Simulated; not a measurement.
# TaRu: do energies and stresses tell the same story?

The calculation used an electronic-structure code, DFT r2SCAN, scalar-relativistic, plane waves, PAW.

Plane waves to 500 eV, a k mesh through Γ of 14×14×12 on the computed 2-atom cell and Gaussian smearing (0.10 eV); no spin polarisation.

Relaxed cell: P4/mmm, a = 3.043 Å, b = 3.043 Å, c = 3.394 Å, α = 90.00°, β = 90.00°, γ = 90.00°, 2 atoms in the primitive cell. Whether it is the stable form of this composition wasn't checked.

Energies at zero smearing and pressures from the stress tensor, at volumes with shape and atoms relaxed:
```csv
V (Å³/atom),E − E(first) (meV/atom),P (GPa)
14.773,0.00,19.08
15.245,-40.49,8.78
15.716,-52.90,0.00
16.188,-41.42,-7.48
16.659,-9.62,-13.86
```

Task: Check P = −dE/dV between neighbouring volumes, and get the bulk modulus from the pressures alone.

Result: With 1 eV/Å³ = 160.2 GPa:
```csv
middle V (Å³/atom),−ΔE/ΔV (GPa),mean P (GPa)
15.009,13.760,13.929
15.480,4.215,4.391
15.952,-3.902,-3.742
16.423,-10.805,-10.672
```

The two differ by 0.18 GPa at most. The mean of two end pressures misses the average over a step by about ΔV² P″/12, up to 0.14 GPa here; with that taken off 0.06 GPa remains. The stress is the derivative of the free energy, not of the energy at zero smearing, and with free energies 0.00 GPa remains. Around V = 15.716 Å³/atom, the two neighbours give B = −V ΔP/ΔV = 15.716 × 16.27 / 0.943 = 271.1 GPa, against B0 = 270.2 GPa from the Birch–Murnaghan fit of the energies.

Spin–orbit coupling is left out, which can shift energies with elements as heavy as these.

Energies and stresses do describe the same equation of state, and the small offset between them has a physical content. The mean pressure lies above the energy slope in every interval. The part that finite differences leave over suggests that the electronic entropy term grows as the cell expands, as expected when weaker d–d overlap narrows the bands and raises the density of states at the Fermi level.

The pressure also changes more steeply under compression than under expansion, the usual anharmonicity of a metal whose short-range repulsion rises faster than its bonding weakens. The stiffness itself, 271.1 GPa from the pressures, fits the pairing of an early with a late transition metal: the average d filling is close to half, so mostly bonding states are occupied and cohesion is strong.

The agreement establishes internal consistency, not accuracy against experiment, since an error of the functional in the equilibrium volume or stiffness would enter energies and stresses alike.

Wall-clock times with 2 atoms in the input, where recorded: r2SCAN fixed-volume relaxation (7 runs), 36 to 82 s each on one thread of Arm Neoverse V2; r2SCAN single point, 69 s on one thread of Arm Neoverse V2; r2SCAN cell relaxation, 2.9 min on one thread of Arm Neoverse N1. Launch command: `dft run input.yaml --threads 1 --pin off --max-ram 2560MiB --backend cpu --events-out ev --progress --plain --runs-dir out`. Each time covers all that its run computed. The hosts were shared with other jobs. The program was a development build.
